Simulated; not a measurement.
**How much do the gradients of SbH₃OF₆ depend on the method?**

Cell: a Materials Project structure (computed, not necessarily an observed phase), taken as it stands.

```cif
data_SbH3OF6
_symmetry_space_group_name_H-M 'I2_13'
_symmetry_Int_Tables_number 199
_cell_length_a 10.2270
_cell_length_b 10.2270
_cell_length_c 10.2270
_cell_angle_alpha 90.000
_cell_angle_beta 90.000
_cell_angle_gamma 90.000
loop_
_atom_site_label
_atom_site_type_symbol
_atom_site_symmetry_multiplicity
_atom_site_Wyckoff_symbol
_atom_site_fract_x
_atom_site_fract_y
_atom_site_fract_z
Sb Sb 8 a 0.7575 0.2575 0.2425
H H 24 c 0.5462 0.9431 0.4328
O O 8 a 0.0034 0.5034 0.9966
F21 F 24 c 0.8992 0.3586 0.3068
F33 F 24 c 0.6154 0.1446 0.1864
```

One atom of each set is listed; the run and its k-mesh use a cell of 44 atoms with edges of 8.86, 8.86, 8.86 Å.

First run. Computed with an electronic-structure code: DFT, PBE, plane waves and PAW, scalar-relativistic, 420 eV cutoff, Γ-centred 3×3×3 k-points, Fermi–Dirac smearing 0.02 eV.

| site | V_zz (10²¹ V/m²) | η |
| --- | --- | --- |
| Sb | 1.48 | 0.00 |
| H | 2.93 | 0.16 |
| O | -16.47 | 0.00 |
| F21 | 17.32 | 0.04 |
| F33 | 16.88 | 0.08 |

Second run. The same atoms and settings, except that the functional is r2SCAN and the cutoff is 500 eV.

(1) What does the second run give?

Results:

(1) 

```json
{"site": "Sb", "V_zz": "1.32", "η": "0.00", "change of V_zz": "-0.16"}
{"site": "H", "V_zz": "2.83", "η": "0.17", "change of V_zz": "-0.10"}
{"site": "O", "V_zz": "-16.74", "η": "0.00", "change of V_zz": "-0.27"}
{"site": "F21", "V_zz": "17.19", "η": "0.04", "change of V_zz": "-0.13"}
{"site": "F33", "V_zz": "16.75", "η": "0.07", "change of V_zz": "-0.13"}
```

The largest change of V_zz is on O, from -16.47 to -16.74. In per cent, |V_zz| changes by -11 on Sb, -3 on H, +2 on O, -1 on F (all sites that start above 0.5).

Without spin–orbit coupling (the program notes it for Sb) the gradients can shift by some per cent, and by up to a factor of two, as the program warns. With these PAW files V_zz is typically within 2 to 3 % of all-electron values, but misses above 10 % occur on Sb.
For the second run: The largest force is 0.6 eV/Å, so the atoms aren't at the calculated equilibrium and relaxing them would move these values.

Time and hardware: of two timed runs behind this (inputs of 44 atoms), the shorter took 88 s of wall time and the longer 2.6 min, on one thread of Arm Neoverse V1. Launch command: `dft run input.yaml --threads 1 --pin off --max-ram 2560MiB --backend cpu --events-out ev --progress --plain --runs-dir out`. The hosts were shared, so the times are rough. The program was a development build.
